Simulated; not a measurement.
**SrMg2Sb2: the gap against volume**

SrMg2Sb2, P-3m1, a = 4.747 Å, c = 7.879 Å. The structure is a COD entry; whether it is the stable form wasn't checked. The program: PBE, PAW, 420 eV, Γ-centred 9×9×4 mesh on 5 atoms, Gaussian smearing 0.02 eV; no spin polarisation. Shape and atoms are relaxed at each volume; x = ln(V/V0) with V0 = 30.748 Å³/atom. The gap is read at the mesh points alone.

```tsv
x	gap y (eV)
-0.1278	0.832
-0.0943	?
-0.0619	0.945
-0.0305	0.993
0.0000	1.036
0.0296	1.057
0.0583	1.076
0.0953	1.096
```

Fit a straight line to the other rows, give the volume deformation potential of the gap and its pressure coefficient, and predict the missing gap. B0 = 37.7 GPa.

Means x = -0.005286, y = 1.0050; Σ(Δx)² = 0.03426, ΣΔxΔy = 0.04054; the slope is their ratio. y = 1.011 + 1.183 x. The slope is the deformation potential a = dE_g/d ln V = 1.18 eV, and dE_g/dP = −a/B0 = -31.4 meV/GPa. With a term in x² added, the coefficient of x becomes 1.061, 10 % less, which shows how far this figure hangs on the form. At x = -0.0943 the fit asked for gives 0.899 eV. The run gave 0.892 eV, so the fit is 0.007 eV too high, within the rms miss on the fitted rows (0.020 eV): the form describes this series only roughly.

Spin-orbit coupling is left out, which matters for the bands of heavy elements. An odd mesh misses points on the zone edge, so a gap read on it can be too wide. Semilocal functionals give gaps under the measured ones; changes of the gap mostly carry over better.

Wall times with 5 atoms in the input, where recorded: PBE fixed-volume relaxation (7 runs), 34 to 39 s each on one thread (processor not recorded); PBE cell relaxation, 36 s on one thread of Intel Xeon Platinum 8175M (Skylake/Cascade Lake). This isn't a like-for-like benchmark. Some hosts were shared, so the times are rough. The program was a development build.
